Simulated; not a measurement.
# SbAs: LAPW beside PAW

The same cell of SbAs is computed with LAPW, all electrons, PAW on the default files and datasets made for this crystal, to set the results side by side.

Program: an electronic-structure code. Level of theory: DFT PBE, scalar-relativistic. These are calculated values, not measurements.

1 further run of the same task is left out (it didn't finish).

## (1) The system as given

It takes space group R-3m (No. 166, trigonal). The conventional cell has a = 4.025 Å, b = 4.025 Å, c = 10.837 Å, α = 90.00°, β = 90.00°, γ = 120.00°. Around Sb (site symmetry -3m) lie 6 As at 2.94 Å. As (site symmetry -3m) has 6 Sb at 2.94 Å as nearest neighbours.

Structure file:

```
CELL_PARAMETERS angstrom
2.01275 1.16206 3.61233
-2.01275 1.16206 3.61233
0.00000 -2.32412 3.61233
ATOMIC_POSITIONS crystal
Sb 0.50000 0.50000 0.50000
As 0.00000 0.00000 0.00000
```

The structure is an experimental refinement, used without relaxation.

Atoms are numbered in the order of the input: Sb1, As2.

## (2) LAPW, all electrons

input.yaml reads:

```yaml
crystal:
  lattice:
    - [2.0127488605, 1.1620610964, 3.61233]
    - [-2.0127488605, 1.1620610964, 3.61233]
    - [0.0, -2.3241221929, 3.61233]
  atoms:
    - { symbol: Sb, position: [0.5, 0.5, 0.5] }
    - { symbol: As, position: [0.0, 0.0, 0.0] }
kpoints:
  mp_grid: { grid: [11, 11, 11] }
  band_path:
    path:
      - [0.0, 0.0, 0.0]
      - [0.5, 0.5, 0.5]
      - [0.7643424303, 0.2356575697, 0.5]
      - [0.5, -0.2356575697, 0.2356575697]
      - [0.5, 0.0, 0.0]
      - [0.0, 0.0, 0.0]
      - [0.3678287848, -0.3678287848, 0.0]
      - [0.6321712152, 0.0, 0.3678287848]
      - [0.5, 0.0, 0.5]
    npoints: 14
scf:
  occupations: { method: fermi_dirac, width: 0.05 }
hamiltonian:
  xc: pbe
  pseudopotentials: { kind: all_electron, lapw: { basis_error: 0.001 } }
output:
  forces: true
  stress: true
  eigenvalues: true
  populations: true
  dos: { projected: true, de: 0.2, e_range: [-14, 8] }
```

On the command line:

```console
> dft run input.yaml --threads 1 --pin off --max-ram 2048MiB --backend cpu --events-out ev --progress --plain --runs-dir out
```

## (3) PAW on the default files

Changes to input.yaml since step 2:

```diff
@@ -26,3 +26,3 @@
   xc: pbe
-  pseudopotentials: { kind: all_electron, lapw: { basis_error: 0.001 } }
+  pseudopotentials: { kind: paw }
 output:
@@ -31,3 +31,9 @@
   eigenvalues: true
+  efg: { contact_densities: true }
   populations: true
+  bader: true
   dos: { projected: true, de: 0.2, e_range: [-14, 8] }
+  write_density: true
+  write_potential: true
+  elf: true
+  volumetric_format: npy
```

## (4) Datasets made for this crystal

Changes to input.yaml since step 3:

```diff
@@ -21,3 +21,3 @@
       - [0.5, 0.0, 0.5]
-    npoints: 14
+    npoints: 8
 scf:
@@ -26,3 +26,3 @@
   xc: pbe
-  pseudopotentials: { kind: paw }
+  pseudopotentials: { kind: all_electron, datasets: crystal }
 output:
@@ -32,8 +32 @@
   efg: { contact_densities: true }
-  populations: true
-  bader: true
-  dos: { projected: true, de: 0.2, e_range: [-14, 8] }
-  write_density: true
-  write_potential: true
-  elf: true
-  volumetric_format: npy
```

(Steps that only read results are left out.)

**Question.** What will these runs give? Wanted: pressure; gap; Bader charges; highest ELF.

The runs gave:

```
           quantity                                              value
           pressure  LAPW -1.06, PAW -1.07, crystal datasets -1.07 GPa
         gap (LAPW)                                               none
Bader charges (PAW)                             Sb1 +0.41, As2 -0.41 e
  highest ELF (PAW)                               0.67, 0.90 Å from As
```

The pressure of -1.1 GPa pushes the cell to shrink, with the atoms held in place. Bands cross the Fermi level: the crystal is a metal at this level. Within 0.3 eV of the Fermi level the largest projected share is Sb 5p (49 %). The projection holds only the free atom's occupied shells (Sb 5s, Sb 5p, As 4s, As 4p in this range). The field gradient at As2, the largest by crystal datasets, is 4.18 by PAW and 4.17 by crystal datasets (10²¹ V/m²), within 5 %. Spin–orbit coupling is left out, which moves gradients at and beside heavy atoms by some per cent and at worst by a factor of two. PAW lies less than 0.01 GPa from LAPW in pressure. The price, with the outputs that each input asks for: 32 s for LAPW against 17 s for PAW, about 1.9 to one. Spin-orbit coupling is left out, though the cell holds Sb; in elements this heavy it can shift bands and gaps by tenths of an eV.

Run times: 3 timed runs behind this (inputs of 2 atoms) needed 9.5 to 32 s of wall time each, on one thread of Intel Xeon Platinum 8488C (Sapphire Rapids). The hosts were shared with other jobs. The program was a development build.
